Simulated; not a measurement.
**GdTlTe2 under changes of volume**

One of the cells (35.518 Å³/atom); the others are scaled copies at fixed shape and fractional positions:

```
CELL_PARAMETERS angstrom
2.24620 1.29684 8.12865
-2.24620 1.29684 8.12865
0.00000 -2.59369 8.12865
ATOMIC_POSITIONS crystal
Tl 0.50000 0.50000 0.50000
Gd 0.00000 0.00000 0.00000
Te 0.26159 0.26159 0.26159
Te 0.73841 0.73841 0.73841
```

The cell comes from a database or a generator and needn't be the stable form of this composition.

```yaml
Program: an electronic-structure code
Functional: PBE
Potentials_or_basis: built-in PAW
Cutoff: "420 eV (not typed: the program's choice for these potentials)"
k_mesh: 7 × 7 × 7
Occupations: fermi-dirac, width 0.05 eV
Spin: collinear spin, ferromagnetic start
Starting_moments: "[0.0, 7.0, 0.0, 0.0] μB"
```

```csv
volume (Å³/atom),energy over the lowest point (meV/atom),pressure (GPa),largest force (eV/Å)
33.387,21.25,3.0,0.290
34.097,10.19,2.0,0.193
34.807,3.24,1.1,0.101
35.518,0.00,0.3,0.016
36.228,0.10,-0.4,0.064
36.938,?,?,?
37.649,9.02,-1.6,0.208
```

**Question.** What does the run at 36.938 Å³/atom give?

**Answer.** Energy over the lowest point 3.20 meV/atom; pressure -1.0 GPa; largest force 0.138 eV/Å.

Worked out: A Birch-Murnaghan fit of order 3 (a polynomial in V^(-2/3)) to the other rows has its minimum at 35.85 Å³/atom with B0 = V·E''(V) = 36 GPa and B' = 4.3 at fixed shape and positions, which overstates the stiffness. It gives 3.20 meV/atom at 36.938 Å³/atom, against the run's 3.20, and -dE/dV = -1.0 GPa, against -1.0.

Energies are extrapolated to zero smearing.

Caveats: a cell with one magnetic atom can't hold antiferromagnetic order, which such compounds often take; without U or exact exchange the f levels are misplaced, which can shift volumes.

Cost: 7 timed runs behind this (PBE single point; inputs of 4 atoms) needed 29 to 38 s of wall time each (median 33 s), on 2 threads of Arm Neoverse V1. Launch command: `dft run input.yaml --threads 2 --pin off --max-ram 5120MiB --backend cpu --events-out ev --progress --plain --runs-dir out`. The hosts were shared, and the program was a development build.
